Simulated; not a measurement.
## TaF5: field gradients at two levels of theory

Cell: a Materials Project structure (computed, not necessarily an observed phase).

```xyz
24
Lattice="4.7340 -7.1510 0.0000 4.7340 7.1510 0.0000 -0.7306 0.0000 4.8713" Properties=species:S:1:pos:R:3 pbc="T T T"
Ta    4.3687   -4.2288    2.4357
Ta    2.2940    0.0000    1.1840
Ta    6.4435    0.0000    3.6873
Ta    4.3687    4.2288    2.4357
F     5.3349    1.3897    4.1628
F     5.9028    0.0000    1.8841
F     5.3349   -1.3897    4.1628
F     7.8551    1.3719    3.0202
F     2.8347    0.0000    2.9872
F     3.4025    1.3897    0.7085
F     0.5344    0.0000    4.4934
F     0.8824   -1.3719    1.8512
F     5.6075    3.0076    1.8244
F     3.5520   -4.4801    0.7674
F     5.6075   -3.0076    1.8244
F     3.1300   -3.0076    3.0469
F     0.8824    1.3719    1.8512
F     5.1855   -4.4801    4.1039
F     7.8551   -1.3719    3.0202
F     3.1300    3.0076    3.0469
F     8.2031    0.0000    0.3780
F     3.4025   -1.3897    0.7085
F     3.5520    4.4801    0.7674
F     5.1855    4.4801    4.1039
```

Atom numbers follow the list; atoms alike are taken as one site, whose name carries the number of the first.

First run. All values are calculated (DFT, PBE, plane waves and PAW, scalar-relativistic, 420 eV cutoff, Γ-centred 3×3×5 k-points, Fermi–Dirac smearing 0.02 eV), not measured.

| site | atom | V_zz (10²¹ V/m²) | η |
| --- | --- | --- | --- |
| Ta1 | 1 | -33.6 | 0.20 |
| Ta2 | 2 | -32.0 | 0.30 |
| F5 | 5 | 4.06 | 0.42 |
| F6 | 6 | 4.14 | 0.06 |
| F8 | 8 | 11.41 | 0.27 |
| F11 | 11 | 4.32 | 0.20 |
| F13 | 13 | 4.15 | 0.44 |
| F14 | 14 | 3.85 | 0.20 |

Second run. The same atoms and settings, except that the functional is r2SCAN and the cutoff is 500 eV.

Problem. What does the second run give?

Solution. 

```csv
site,atom,V_zz,η,change of V_zz
Ta1,1,-33.8,0.20,-0.18
Ta2,2,-32.2,0.29,-0.14
F5,5,4.33,0.38,+0.27
F6,6,4.37,0.04,+0.23
F8,8,11.42,0.27,+0.01
F11,11,4.63,0.17,+0.31
F13,13,4.43,0.40,+0.28
F14,14,4.11,0.18,+0.26
```

The largest change of V_zz is on F11, from 4.32 to 4.63. In per cent, |V_zz| changes by 0 to +1 on Ta, 0 to +7 on F (all sites that start above 0.5).

Without spin–orbit coupling the gradients at and beside Ta can be off by some per cent, at some sites by more. With these PAW files V_zz is typically within 2 to 3 % of all-electron values, but misses above 10 % occur on Ta.
For the second run: The largest force is 0.3 eV/Å, so the atoms aren't at the calculated equilibrium and relaxing them would move these values.

Timing: of two timed runs behind this (inputs of 24 atoms), the shorter took 31 s of wall time and the longer 59 s, on one thread of Intel Xeon 6975P-C (Granite Rapids). Launch command: `dft run input.yaml --threads 1 --pin off --max-ram 2560MiB --backend cpu --events-out ev --progress --plain --runs-dir out`. The hosts were shared, so the times are rough. The program was a development build.
